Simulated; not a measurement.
Input and command of a calculation (plane waves; scalar-relativistic PAW potentials unless the input names others):

```yaml
crystal:
  lattice:
    - [0.0, 2.7509825858, 2.7509825858]
    - [2.7509825858, 0.0, 2.7509825858]
    - [2.7509825858, 2.7509825858, 0.0]
  atoms:
    - { symbol: Al, position: [0.0, 0.0, 0.0] }
    - { symbol: As, position: [0.75, 0.75, 0.75] }
basis:
  ecutwfc: 420
kpoints:
  mp_grid: { grid: [8, 8, 8] }
hamiltonian:
  xc: lda
  pseudopotentials: { kind: nc }
scf:
  occupations: { method: fixed }
  max_iter: 50
output:
  forces: true
  eigenvalues: true
  stress: true
magnetization:
  spin_polarized: true
  spin_orbit: true
```

```bash
dft run input.yaml --threads 1 --pin off --max-ram 1228MiB --backend cpu --events-out ev --progress --plain --runs-dir out
```

What is wrong with this input?

The program refuses it, because of spin-orbit coupling on scalar files and without noncollinear: true (magnetization: not typed → {"spin_polarized": true, "spin_orbit": true}; hamiltonian.pseudopotentials: not typed → {"kind": "nc"}). Without those keys it is accepted.

Abridged log:
```
Error: 2 input errors — fix all and re-run
  1. inconsistent input (magnetization.spin_orbit, magnetization.noncollinear): true requires noncollinear: true — spin–orbit coupling acts on 2-spinor wavefunctions; set both flags
  2. inconsistent input (magnetization.spin_orbit, hamiltonian.pseudopotentials.kind): true requires a fully-relativistic hamiltonian.pseudopotentials.kind (nc_fr or paw_fr), or kind: all_electron without datasets and paw, which then solves Dirac's equation on LAPW. paw_fr resolves this project's PAW files (source: dft) by j as it reads them
```